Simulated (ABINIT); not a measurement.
Runs of ABINIT 10.8.3 (patched build) on BeSe. Symmetry: F-43m, No. 216, cubic system. The conventional cell has a = 5.070 Å, b = 5.070 Å, c = 5.070 Å, α = 90.00°, β = 90.00°, γ = 90.00°. Around Se (site symmetry -43m) lie 4 Be at 2.20 Å. Be (site symmetry -43m) has 4 Se at 2.20 Å as nearest neighbours. 

```csv
task,level,potentials or basis,cutoff (eV),fine-grid cutoff,gap on the mesh (eV),pressure (GPa),V0 of scaled cells (Å³/atom),B0 (GPa)
band structure,LDA,JTH PAW LDA v2.0,517,1034.03 eV,2.46,0.6,-,-
band structure,r2SCAN,JTH PAW PBE v2.0,626,1224.51 eV,3.07,4.7,-,-
band structure,TB-mBJ,JTH PAW LDA v2.0,626,1224.51 eV,3.59,-,-,-
equation of state,PBEsol,JTH PAW PBE v2.0,517,1034.03 eV,-,-,16.88,(a)
band structure,PBEsol,JTH PAW PBE v2.0,517,1034.03 eV,2.46,3.0,-,-
equation of state,LDA,JTH PAW LDA v2.0,517,1034.03 eV,-,-,(c),(b)
```

Alike in all rows: no spin polarisation; cell as given; k mesh 9 × 9 × 9; smearing fermi-dirac 0.05 eV.

Q: Estimate the missing entries.

A: (a) 80; (b) 84; (c) 16.42.

Caveats: the PAW data sets were made with another functional, which shifts forces and pressure a little (some runs); the mesh misses the band edges, which the band path finds closer together (some runs); pressures at fixed basis lie under the slope of the energies (some runs); the constant c of TB-mBJ comes from the pseudo density here, which moves gaps by up to 0.3 eV between sets of potentials (some runs).

A k mesh can miss the band edges, and the runs leave out spin-orbit coupling on Se.

Runs at the PBE level aren't shown here.

Wall-clock times with 2 atoms in the input: LDA band structure, 28 s; PBEsol band structure, 33 s; LDA equation of state, 39 s; PBEsol equation of state, 64 s; r2SCAN band structure, 2.3 min; TB-mBJ band structure, 3.7 min. They ran on one thread of Arm Neoverse V2. Launch command: `abinit run.abi > log 2>&1`. Each time covers all that its run computed. The hosts were shared, so the times are rough.
